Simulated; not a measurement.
Runs of the program on YHSe. Symmetry: P-6m2, No. 187, hexagonal system. Conventional cell: a = 3.841 Å, b = 3.841 Å, c = 3.916 Å, α = 90.00°, β = 90.00°, γ = 120.00°. Y (site symmetry -6m2) is surrounded by 3 H at 2.22 Å. Around Se (site symmetry -6m2) lie 6 Y at 2.96 Å and 6 H at 2.96 Å. H (site symmetry -6m2) is surrounded by 3 Y at 2.22 Å. The cell comes from a database or a generator and needn't be the stable form of this composition.

```csv
level,gap on the mesh (eV),pressure (GPa),relaxed volume (Å³/atom)
PBE,1.59,0.0,(a)
PBE+D3(BJ)-ATM,1.59,0.0,(b)
PBE+D4,1.62,0.0,16.19
PBE+D3(BJ),1.59,0.0,16.11
```

Alike in all rows: task relaxation of cell and atoms; potentials or basis built-in PAW; no spin polarisation; cell relaxed; k mesh 8 × 8 × 7; cutoff (eV) 420; smearing fermi-dirac 0.05 eV.

**Question.** Fill in the values left out.

**Answer.** (a) 16.71; (b) 16.18.

Caveats: odd divisions of the mesh miss points on the zone boundary, where band edges often lie, so the gap on the mesh can be too wide; the plane-wave basis is chosen anew once the cell has moved, so the energies of steps on either side of that aren't comparable.

A k mesh can miss the band edges, and the runs leave out spin-orbit coupling on Se, Y.

Time and hardware: 4 timed runs behind this (inputs of 3 atoms) took 7.6 to 12 s of wall time each, on 2 threads of Arm Neoverse V2. For example: PBE cell relaxation, 7.6 s; PBE+D4 cell relaxation, 12 s; PBE+D3(BJ) cell relaxation, 12 s. This isn't a like-for-like benchmark. The hosts were shared, and the program was a development build.
